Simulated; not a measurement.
**TlI**

The computed numbers are results of r²SCAN, scalar-relativistic (no spin polarisation) in a plane-wave PAW code at 500 eV, Γ-centred 6×6×4 mesh, 0.05 eV Gaussian smearing. The datasets are the program's generated set soft_2.

```
Tl I
1.0
     2.33859   -6.53014    0.00000
     2.33859    6.53014    0.00000
     0.00000    0.00000    5.25724
Tl I
2 2
Direct
  0.60839 0.39161 0.25000
  0.39161 0.60839 0.75000
  0.86439 0.13561 0.25000
  0.13561 0.86439 0.75000
```

The chain of runs began from a cell as deposited in COD, expanded in volume.

The run above is the reference. The same cell was run again with other input settings; several of them aren't fit for production, so the rows show the settings' effect and aren't properties of the material.

```tsv
keys changed	outcome	ΔE (meV/atom)	P (GPa)	gap on the mesh (eV)	cell moment (μB)	largest force component (eV/Å)	SCF iterations	rough core-seconds	new warnings
none (reference)	converged	0.0	0.0	2.78	–	0.007	–	–	–
hamiltonian.pseudopotentials: {"kind": "nc"}	converged	–	-1.1	2.70	–	0.037	9	40	cutoff below recommended
basis.xc_grid: 1	converged	0.0	0.0	2.78	–	0.011	7	20	–
hamiltonian.pseudopotentials: {"kind": "nc"}; basis.ecutwfc: 500 → "18.4 Ry"; scf.occupations.method: "gaussian" → "cold"; scf.occupations.width: 0.05 → 0.15	converged	–	-6.7	1.66	–	0.611	9	21	cutoff below recommended
scf.occupations.width: 0.05 → null; scf.occupations.method: "gaussian" → "tetrahedron_uncorrected"	converged	0.0	0.0	2.78	–	0.007	6	27	band table not solved further
scf.occupations.method: "gaussian" → "cold"; scf.occupations.width: 0.05 → 0.3	converged	0.0	0.0	2.78	–	0.007	6	23	–
```

These changes also left energy (to 0.1 meV/atom), pressure, gap, moment and forces as in the reference: scf.mixing.preconditioner: "local_kerker".

ΔE is the energy with the smearing extrapolated to zero. It is left out where the change alters the Hamiltonian or the spin treatment. The varied runs start from atomic densities (corrected by the program's trained start where that serves), with the default search for lower states unless a row changes it.

Q: What happens with these changes: kpoints.mp_grid.grid: [6, 6, 4] → [8, 8, 5]; accuracy: "low"?

A: outcome converged, ΔE (meV/atom) 0.1, P (GPa) 0.0, gap on the mesh (eV) 2.53, largest force component (eV/Å) 0.007, SCF iterations 7, rough core-seconds 40.

Changing scf.mixing.preconditioner only steers the path to self-consistency, so the energy stays within 0.5 meV/atom.

Other pseudopotential files need their own cutoff; where it is too low, pressure and moments show the cutoff and not the files.

2 further runs (cut off, refused for memory, with changed atoms or starts, or in doubt) are left out.

For this crystal the k-mesh misses a band edge: under r²SCAN at the relaxed cell a band path gives a gap of 2.53 eV where the mesh alone gives 2.78 eV, so gaps on the mesh are upper bounds.

Of the reference: Kohn–Sham gaps of semilocal functionals lie under measured ones, often by a third or more. Spin–orbit coupling, which matters for such heavy elements, is left out.
